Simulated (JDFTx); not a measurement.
**BaO: equation of state with RPBE**

Crystal: BaO.

```xyz
2
Lattice="0.0000 2.7500 2.7500 2.7500 0.0000 2.7500 2.7500 2.7500 0.0000" Properties=species:S:1:pos:R:3 pbc="T T T"
Ba    0.0000    0.0000    0.0000
O     2.7500    2.7500    2.7500
```

| Property | Result |
| --- | --- |
| Program | JDFTx 1.7.0 (patched build) |
| Task | equation of state |
| Functional | RPBE |
| Potentials or basis | PseudoDojo-SR-PBE-0.5-standard |
| Cutoff | 1143 eV |
| Density cutoff | 9143 eV |
| k mesh | 8 × 8 × 8 |
| Occupations | fermi-dirac, width 0.05 eV |
| Spin | no spin polarisation |
| Bands | 14 |
| Density cutoff over wavefunction cutoff | 8 |
| Max SCF steps | 100 |
| SCF threshold on the energy | 1e-09 Ha |
| Solver of the electrons | scf |

The equilibrium volume is 22.32 Å³/atom (rough: see the caveat) and the bulk modulus is 61 GPa (rough).

Energy against volume, from the lowest point:
| volume (Å³/atom) | energy (meV/atom) |
| --- | --- |
| 19.549 | 83.91 |
| 19.965 | 58.03 |
| 20.381 | 37.64 |
| 20.797 | 22.08 |
| 21.213 | 10.90 |
| 21.629 | 3.67 |
| 22.045 | 0.00 |

Caveat: the minimum lies near or beyond the end of the volumes run; the potentials were made for another functional, which shifts forces and pressure. Spin-orbit coupling is left out, which matters for the levels of Ba.
